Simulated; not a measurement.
CH2F2 on a (111) slab of TaC (Fm-3m (No. 225)), 6 planes, outer planes Ta (top) and C (bottom), 1 a cell of 34.2 Å², relaxed and still whole (its atoms last):

```xyz
29
Lattice="6.2855 0.0000 0.0000 -3.1428 5.4434 0.0000 0.0000 0.0000 26.6711" Properties=species:S:1:pos:R:3 pbc="T T T"
C     0.0000    1.8145    8.0000
C    -1.5714    4.5362    8.0000
C     3.1428    1.8145    8.0000
C     1.5714    4.5362    8.0000
Ta    1.5714    0.9072    9.2830
Ta    0.0000    3.6289    9.2830
Ta    4.7141    0.9072    9.2830
Ta    3.1428    3.6289    9.2830
C     1.5714    2.7217   10.5661
C     3.1428    0.0000   10.5661
C    -1.5714    2.7217   10.5661
C     0.0000    0.0000   10.5661
Ta    3.1396    1.8147   11.8853
Ta    1.5700    4.5334   11.8853
Ta    0.0031    1.8162   11.8843
Ta   -1.5690    4.5374   11.8764
C     3.1352    3.6246   13.1868
C     4.7129    0.9065   13.1838
C     0.0080    3.6251   13.1918
C     1.5724    0.9159   13.1919
Ta   -1.5736    2.7245   14.3362
Ta    0.0015   -0.0034   14.3363
Ta    1.5714    2.7216   14.3925
Ta    3.1389   -0.0025   14.3392
F     2.1392    2.9760   18.8916
C     2.5011    3.1935   17.6055
F     1.4588    2.6605   16.8038
H     3.4121    2.6332   17.3481
H     2.5507    4.2688   17.3820
```

Level of theory: DFT PBE+D3(BJ), scalar-relativistic, plane waves, PAW. Plane waves to 420 eV, a k mesh through Γ of 4×4×1 on the computed 29-atom cell and Gaussian smearing (0.10 eV); no spin polarisation. The cell repeats along c with a dipole correction in the vacuum.

It binds with 0.42 eV a molecule against the clean slab and the free molecule (no zero-point or thermal terms); its shortest contact is F–Ta 2.42 Å. Take first-order desorption with no barrier to adsorption, no reaction on the face and an assumed prefactor of 10^13 s⁻¹.

Q: How long does a molecule stay at 573 K?

A: τ = ν⁻¹·exp(E/k_BT) with k_BT = 0.0494 eV: E/k_BT = 8.5, so τ ≈ 5×10^-10 s. At about one hit a site a second (10⁻⁶ mbar) the coverage is near τ × 1 s⁻¹, so a layer needs more than atmospheric pressure.

Q: Where does its peak lie in a desorption experiment heated at 2 K/s?

A: The peak obeys E/(k_B·T_p²) = (ν/β)·exp(−E/k_BT_p). Solving gives T_p ≈ 158 K (E/k_BT_p = 30.9). An error of 0.1 eV in E moves it by about 38 K, and larger molecules have larger prefactors, which lowers it.

Q: Is this physisorption or chemisorption?

A: The tightest contact, F–Ta 2.41 Å, is 1.06 times the sum of covalent radii, and deformation and lateral interaction add up to +0.04 eV. This is chemisorption.

Wall-clock times, where recorded: PBE+D3(BJ) cell relaxation (2 atoms), 4.9 s; PBE+D3(BJ) single point (3 runs, 5 to 29 atoms), 1.5 to 12 s each; PBE+D3(BJ) relaxation (4 runs, 5 to 29 atoms), 15 s to 10 min each. They ran on 4 threads of various AMD EPYC, Arm Neoverse and Intel Xeon processors. Launch command of the longest: `dft run input.yaml --threads 4 --pin off --max-ram 10240MiB --backend cpu --events-out ev --progress --plain --runs-dir out`. Each time covers all that its run computed. The hosts were shared, and the program was a development build.
